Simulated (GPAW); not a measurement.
HfC:

```
Hf C
1.0
     0.00000    2.32500    2.32500
     2.32500    0.00000    2.32500
     2.32500    2.32500    0.00000
Hf C
1 1
Direct
  0.50000 0.50000 0.50000
  0.00000 0.00000 0.00000
```

```yaml
Program: GPAW 26.7.0
Task: relaxation of cell and atoms
Functional: PBEsol
Dispersion: D4
Potentials_or_basis: PAW data sets generated in the run's folder for this functional
Cutoff: 800 eV
Basis: pw
k_mesh: 10 × 10 × 10
Occupations: fermi-dirac, width 0.05 eV
Spin: no spin polarisation
```

At the start: pressure -7.3 GPa; volume 12.57 Å³/atom.

How do energy, volume and symmetry change on relaxing?

Over 19 steps the energy falls by 8.1 meV/atom and the volume is 12.20 Å³/atom (-2.9 %); space group Fm-3m (No. 225, to 0.05 Å).

Step by step:
```tsv
step	energy change (eV)	largest force (eV/Å)	pressure (GPa)	volume (Å³)
1	0.0000	0.0000	-7.25	25.14
2	-0.0081	0.0000	-5.27	24.92
3	-0.0156	0.0000	-1.69	24.56
4	-0.0140	0.0000	2.62	24.15
5	-0.0143	0.0000	2.42	24.17
6	-0.0148	0.0000	2.04	24.21
7	-0.0155	0.0000	1.51	24.26
8	-0.0160	0.0000	0.87	24.31
9	-0.0163	0.0000	0.18	24.38
10	-0.0163	0.0000	-0.53	24.45
11	-0.0163	0.0000	-0.52	24.45
12	-0.0163	0.0000	-0.50	24.44
13	-0.0163	0.0000	-0.47	24.44
14	-0.0163	0.0000	-0.43	24.44
15	-0.0163	0.0000	-0.39	24.43
16	-0.0163	0.0000	-0.34	24.43
17	-0.0163	0.0000	-0.28	24.42
18	-0.0163	0.0000	-0.21	24.42
19	-0.0163	0.0000	-0.13	24.41
```

Final structure:
```yaml
crystal:
  lattice:
    - [0.00000, 2.30233, 2.30233]
    - [2.30233, 0.00000, 2.30233]
    - [2.30233, 2.30233, 0.00000]
  atoms:
    - { symbol: Hf, position: [0.50000, 0.50000, 0.50000] }
    - { symbol: C, position: [0.00000, 0.00000, 0.00000] }
```

Caveat: the real-space grid changes only in steps as the cell moves; pairwise dispersion overbinds metals, which lowers pressure and volume.

The PBEsol+D4 cell relaxation behind this (2 atoms in its input) needed 12 min of wall time on one thread of Arm Neoverse V1. The host was shared with other jobs.
